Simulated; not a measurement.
## What a change of settings does to a run on MnF₃

The cell comes from COD entry 2310706, which wasn't checked; take it as a given geometry.

First run: DFT, PBEsol, all-electron LAPW, scalar-relativistic.

Command: `dft run input.yaml --threads 4 --pin off --max-ram 16384MiB --backend cpu --events-out ev --progress --plain --runs-dir out` The run took 3.2 min on 4 threads of Intel(R) Xeon(R) 6975P-C (Granite Rapids), with other jobs on the host, peak memory 3.8 GiB.

```yaml
crystal:
  lattice:
    - [4.452, -2.5185, 0.0]
    - [4.452, 2.5185, 0.0]
    - [-3.1822884822, 0.0, 4.4775418357]
  atoms:
    - { symbol: Mn, position: [0.0, 0.5, 0.5], spin: 4.0 }
    - { symbol: Mn, position: [0.5, 0.0, 0.0], spin: 4.0 }
    - { symbol: F, position: [0.84, 0.768, 0.232] }
    - { symbol: F, position: [0.232, 0.16, 0.268] }
    - { symbol: F, position: [0.16, 0.232, 0.768] }
    - { symbol: F, position: [0.768, 0.84, 0.732] }
    - { symbol: F, position: [0.633, 0.367, 0.25] }
    - { symbol: F, position: [0.367, 0.633, 0.75] }
magnetization:
  spin_polarized: true
kpoints:
  mp_grid: { grid: [8, 8, 7] }
  band_path:
    path:
      - [0.0, 0.0, 0.0]
      - [-0.3704166353, 0.3704166353, 0.0]
      - [-0.6295833647, -0.3704166353, 0.0]
      - [-0.5, -0.5, 0.0]
      - [0.0, 0.0, 0.0]
      - [-0.5, -0.5, 0.5]
      - [-0.7426563872, -0.2573436128, 0.5]
      - [-0.2573436128, 0.2573436128, 0.5]
      - [0.0, 0.0, 0.5]
    npoints: 14
scf:
  occupations: { method: fermi_dirac, width: 0.05 }
hamiltonian:
  xc: pbesol
  pseudopotentials: { kind: all_electron, lapw: { basis_error: 0.001 } }
output:
  forces: true
  stress: true
  eigenvalues: true
  populations: true
  dos: { projected: true, de: 0.2, e_range: [-14, 8] }
```

Result: converged; pressure 1.60 GPa; largest force 0.653 eV/Å; moment 8.00 μB; 10 SCF iterations.

Semilocal functionals without U often leave such compounds metallic or with too small a gap, and the real magnetic order may differ.

A second input differs as follows:

```diff
@@ -30,5 +30,7 @@
     npoints: 14
 scf:
-  occupations: { method: fermi_dirac, width: 0.05 }
+  occupations: { method: fermi_dirac, width: 0.3 }
+  n_extra_bands: 0
+  max_iter: 80
 hamiltonian:
   xc: pbesol
@@ -39,4 +41,3 @@
   eigenvalues: true
   populations: true
-  dos: { projected: true, de: 0.2, e_range: [-14, 8] }
```

What is wrong with it, and what does the program do?

The fault is too few bands. The run refused before any iteration. The log ends:
```
Error: inconsistent input (scf.n_extra_bands): n_bands = 50 cannot host the net starting moment |Σ_I m_I| = 8.0000 μB: with N_el = 100 the majority spin channel must hold (N_el + |M|)/2 = 54.0000 electrons at no more than one per band — at least 54 bands (50 bands cap the reachable moment at 2·n_bands − N_el = 0.0000 μB); raise scf.n_extra_bands until at least 54 bands are solved (omitted, it auto-derives to 69)
```
